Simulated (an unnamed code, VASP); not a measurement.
Given: the input of a run of VASP 6.6.1 on MgS (Niningerite).

Contents of INCAR:

```
ALGO = Normal
EDIFF = 1E-7
EDIFFG = -0.01
ENCUT = 600
GGA = CA
IBRION = 2
ISIF = 3
ISMEAR = -1
LASPH = T
LCHARG = F
LREAL = F
LWAVE = F
NELM = 100
NSW = 60
PREC = Accurate
SIGMA = 0.05
```

File KPOINTS:

```
k-points
0
Gamma
  9 9 9
```

POSCAR

```
MgS
1.0
    0.0000000000      2.6016500000      2.6016500000
    2.6016500000      0.0000000000      2.6016500000
    2.6016500000      2.6016500000      0.0000000000
S Mg
1 1
Direct
    0.5000000000      0.5000000000      0.5000000000
    0.0000000000      0.0000000000      0.0000000000
```

Potentials or basis: VASP PAW LDA potentials, release 64 (S, Mg).

The run is started by

```sh
$ cat potpaw_LDA.64/S/POTCAR potpaw_LDA.64/Mg/POTCAR > POTCAR
$ mpirun -np 1 vasp_std > vasp.out
```

Problem. Set up the same calculation for the unnamed code. Potentials there: unnamed-code PAW.

Solution. As run (the cutoff follows the program's own potentials):

File input.yaml:

```yaml
crystal:
  lattice:
    - [0.0, 2.60165, 2.60165]
    - [2.60165, 0.0, 2.60165]
    - [2.60165, 2.60165, 0.0]
  atoms:
    - { symbol: S, position: [0.5, 0.5, 0.5] }
    - { symbol: Mg, position: [0.0, 0.0, 0.0] }
hamiltonian:
  xc: lda
  pseudopotentials: { kind: paw }
kpoints:
  mp_grid: { grid: [9, 9, 9] }
scf:
  occupations: { method: fermi_dirac, width: 0.05 }
output:
  forces: true
  stress: true
  eigenvalues: true
relax:
  f_tol: 0.01
  max_steps: 40
  cell: { stress_tol: 0.05 }
```

Potentials or basis: unnamed-code PAW.

Launch:

```bash
$ dft run input.yaml --threads 2 --pin off --max-ram 5632MiB --backend cpu --events-out ev --progress --plain --runs-dir out
```

Both were run:

|  | VASP | unnamed code | unnamed code less VASP |
| --- | --- | --- | --- |
| gap on the k mesh at the Fermi level, each at its own relaxed structure (eV) | 2.80 | 2.78 | -0.015 |
| relaxed volume (Å³/atom) | 16.75 | 16.86 | +0.105 |
| relaxed cell length with the largest relative difference (Å) | 3.619 | 3.626 | +0.0075 |
| energy change over the relaxation (meV/atom) | -11 | -8 | +2.7 |

The two sets of potentials don't hold the same shells in valence.

Caveats: an odd mesh through Γ misses points on the zone boundary, where band edges often lie (VASP); odd divisions of the mesh miss points on the zone boundary, where band edges often lie, so the gap on the mesh can be too wide (unnamed code); the plane-wave basis is chosen anew once the cell has moved, so the energies of steps on either side of that aren't comparable (unnamed code); the PAW data sets come from PBE, with cores solved anew for the run's functional, which leaves a small shift of forces and pressure (unnamed code). Expect the measured gap to be larger: semilocal functionals such as LDA lack the derivative discontinuity. LDA usually gives volumes a few per cent too small.

How long it took:

- unnamed code: 1.6 s of wall time on 2 threads of an Intel Xeon Platinum 8488C (Sapphire Rapids), started by `dft run input.yaml --threads 2 --pin off --max-ram 5632MiB --backend cpu --events-out ev --progress --plain --runs-dir out`.

Each time is that of a single run on a shared host, so it is rough. The unnamed code's time covers its whole relaxation, of 4 steps. The unnamed code was a development build.
